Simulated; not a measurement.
# One structure type (Pm-3m), one member withheld

The calculation used DFT, PBE, all-electron LAPW, scalar-relativistic.

All cells have space group Pm-3m and are held fixed (conventional cell and sites). Prototypes and MP cells are computed structures that needn't be known or stable phases of these compounds. Gaps are the smallest over the k mesh and a high-symmetry path; Bader charges come from PAW runs of the same cells. Semilocal functionals give too small gaps and can close them; gaps under 0.4 eV may also close off the mesh. Rows with a moment start ferromagnetic; other orders may lie lower, and can open a gap.

Spin–orbit coupling is left out, though it moves levels of the heavy atoms by tenths of an eV or more.

Semilocal functionals without a Hubbard term describe localised f shells poorly; where the shell is localised, the real material differs.

GdZn: a = 3.62 Å, b = 3.62 Å, c = 3.62 Å; Gd 1a (0.000 0.000 0.000), Zn 1b (0.500 0.500 0.500); 10×10×10 mesh, smearing 0.05 eV, COD 1522091, reported
LuAu: a = 3.50 Å, b = 3.50 Å, c = 3.50 Å; Lu 1b (0.500 0.500 0.500), Au 1a (0.000 0.000 0.000); 10×10×10 mesh, smearing 0.08 eV, COD 1510226, reported
FeRh: a = 2.99 Å, b = 2.99 Å, c = 2.99 Å; Fe 1a (0.000 0.000 0.000), Rh 1b (0.500 0.500 0.500); 11×11×11 mesh, smearing 0.08 eV, COD 1541194, reported
FeCo: a = 2.86 Å, b = 2.86 Å, c = 2.86 Å; Fe 1b (0.500 0.500 0.500), Co 1a (0.000 0.000 0.000); 13×13×13 mesh, smearing 0.05 eV, COD 9004229, reported
RbAu: a = 4.10 Å, b = 4.10 Å, c = 4.10 Å; Rb 1b (0.500 0.500 0.500), Au 1a (0.000 0.000 0.000); 9×9×9 mesh, smearing 0.05 eV, COD 1517938, measured
MgPd: a = 3.16 Å, b = 3.16 Å, c = 3.16 Å; Mg 1a (0.000 0.000 0.000), Pd 1b (0.500 0.500 0.500); 10×10×10 mesh, smearing 0.05 eV, COD 1538006, reported

| compound | P (GPa) | gap (eV) | cell moment (μB) | Bader charges (e) |
| --- | --- | --- | --- | --- |
| GdZn | -0.5 | none | 7.5 | Gd +1.07, Zn -1.07 |
| LuAu | 3.6 | none | unpolarised run | Lu +1.58, Au -1.58 |
| FeRh | 3.1 | none | 4.2 | Fe +0.57, Rh -0.57 |
| RbAu | 1.0 | 0.23 | unpolarised run | Rb +0.76, Au -0.76 |
| MgPd | 2.5 | none | unpolarised run | Mg +1.53, Pd -1.53 |

Q: Predict the row of FeCo (spin-polarised from parallel starts).

A: P (GPa): -2.4, gap (eV): none, cell moment (μB): 4.5, Bader charges (e): Fe +0.21, Co -0.21.

Timing: 12 timed runs behind this (inputs of 2 atoms) took 8.3 to 77 s of wall time each (median 22 s), on one thread of Arm Neoverse V1 (where recorded). Launch command of the longest: `dft run input.yaml --threads 1 --pin off --max-ram 3072MiB --backend cpu --events-out ev --progress --plain --runs-dir out`. Some hosts were shared, and the program was a development build.
